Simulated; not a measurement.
The cell is Zr2Se3S3 (Pm) from a database structure; cell and atoms were relaxed with r2SCAN+rVV10. The symmetry is Pm (No. 6, monoclinic); a = 5.349 Å, b = 3.710 Å, c = 9.329 Å, β = 97.8° in the conventional setting, 22.93 Å³ an atom. Around Zr lie 2 S at 2.61 Å and 6 Se at 2.74–2.85 Å; around Zr lie 4 S at 2.61–2.62 Å and 4 Se at 2.73–2.84 Å; around Se lie 1 S at 2.22 Å and 2 Zr at 2.74 Å; around Se lie 4 Zr at 2.73–2.85 Å; around Se lie 4 Zr at 2.74–2.84 Å; around S lie 1 S at 2.08 Å and 2 Zr at 2.62 Å; around S lie 1 Se at 2.22 Å and 2 Zr at 2.61 Å; around S lie 1 S at 2.08 Å and 2 Zr at 2.61 Å.

```
Zr Se S
1.0
     5.34889    0.00000   -0.06872
     0.00000    3.70994    0.00000
    -1.14572    0.00000    9.25805
Zr Se S
2 3 3
Cartesian
  3.4249 1.8550 3.1038
  0.7751 0.0000 6.1115
  2.2919 0.0000 1.4276
  0.7575 1.8550 4.1018
  3.4376 0.0000 5.1181
  -0.2272 1.8550 7.6703
  4.5049 0.0000 1.6182
  1.8480 1.8550 7.6059
```

The questions ask for values computed with a plane-wave code on this geometry. (Simulation; no magnetic order is allowed.)

Given (6×8×4 mesh): With r2SCAN the valence top lies at Γ and the conduction bottom at B, 0.90 eV higher; the smallest vertical gap, at B, is 0.97 eV.

(1) How does the gap change from r2SCAN to PBE (6×8×4)?

(2) What does PBE+SOC give for the gap (6×8×4 mesh)?

(3) How does the gap change from r2SCAN to HSE06 (4×4×2)?

(4) How does the gap change from r2SCAN to PBE0 (4×4×2)?

(5) Roughly how does the cost of the PBE0 run (4×4×2) compare with r2SCAN's (6×8×4)?

Results:

(1) PBE gives an indirect gap of 0.55 eV, from Γ to B; the least direct gap is 0.62 eV at B. The gap differs by -0.36 eV from r2SCAN's.

(2) PBE+SOC gives an indirect gap of 0.50 eV, from Γ to B; the least direct gap is 0.57 eV at B. Spin-orbit coupling itself accounts for -0.045 eV. The gap differs by -0.40 eV from r2SCAN's.

(3) With HSE06 the valence top lies at Γ and the conduction bottom at B, 1.29 eV higher; the smallest vertical gap, at B, is 1.37 eV. The gap differs by +0.39 eV from r2SCAN's.

(4) The PBE0 gap is indirect, 1.99 eV (Γ to B), below the direct gap of 2.06 eV at B. The gap differs by +1.09 eV from r2SCAN's.

(5) About 7 times as much (12 core-minutes against 100 core-seconds, on 4 threads of Intel(R) Xeon(R) Platinum 8488C (Sapphire Rapids), on a shared host).

Only the levels marked +SOC include spin-orbit coupling.

The meshes of the hybrids are coarse, so their gaps aren't converged to the digits shown.
